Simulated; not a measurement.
# ZrGeS: enthalpy against pressure

ZrGeS, P4/nmm, a = 3.600 Å, c = 7.996 Å. The structure is a COD entry; whether it is the stable form wasn't checked. The program: PBEsol, PAW, 420 eV, Γ-centred 10×10×6 mesh on 6 atoms, Gaussian smearing 0.10 eV; no spin polarisation. Cell and atoms are relaxed at each pressure, and no other structure is tried, so the rows at high pressure may lie past a change of phase. y is the enthalpy over the state at zero pressure; there V0 = 17.272 Å³/atom. The pressures are the targets, met within 0.01 GPa.

| P (GPa) | y (eV/atom) |
| --- | --- |
| -3.0 | -0.3273 |
| 0.0 | 0.0000 |
| 3.0 | 0.3199 |
| 8.0 | 0.8387 |
| 15.0 | ? |
| 30.0 | 2.9628 |
| 60.0 | 5.5788 |

Problem. Fit y = c1 P + c2 P² + c3 P³ to the other rows, say what c1 and c2 mean, and predict the missing value.

Solution. Least squares on the rows shown. y = 0.10762 P − 0.00034694 P² + 1.7159×10⁻⁶ P³. Since dH/dP = V, c1 is V0: 0.10762 eV/GPa × 160.2 = 17.241 Å³ against 17.272; c2 = −V0/(2B0) gives B0 = 155 GPa, where a Birch–Murnaghan fit to the volumes of the same runs (not shown) gives 132 GPa: a cubic over this range folds the higher terms into c2. At P = 15.0 the fit asked for gives 1.5420 eV/atom. The run gave 1.5396 eV/atom, so the fit is 0.0024 eV/atom too high, 0.041 % of the span of the series, against an rms of 0.0007 eV/atom on the fitted rows. With a term in P⁴ added, a fit to the same known rows predicts 1.5390 eV/atom, so most of the miss is curvature that the known rows already hold.

Run times: 7 of the runs behind this (inputs of 6 atoms) needed 74 s to 2.4 min of wall time each (median 2 min), on 1 to 2 threads of Arm Neoverse V2 or Intel Xeon Platinum 8259CL (Skylake/Cascade Lake). Of these: PBEsol cell relaxation, 74 s on 2 threads. Launch command of the longest: `dft run input.yaml --threads 1 --pin off --max-ram 2560MiB --backend cpu --events-out ev --progress --plain --runs-dir out`. The hosts were shared, and the program was a development build.
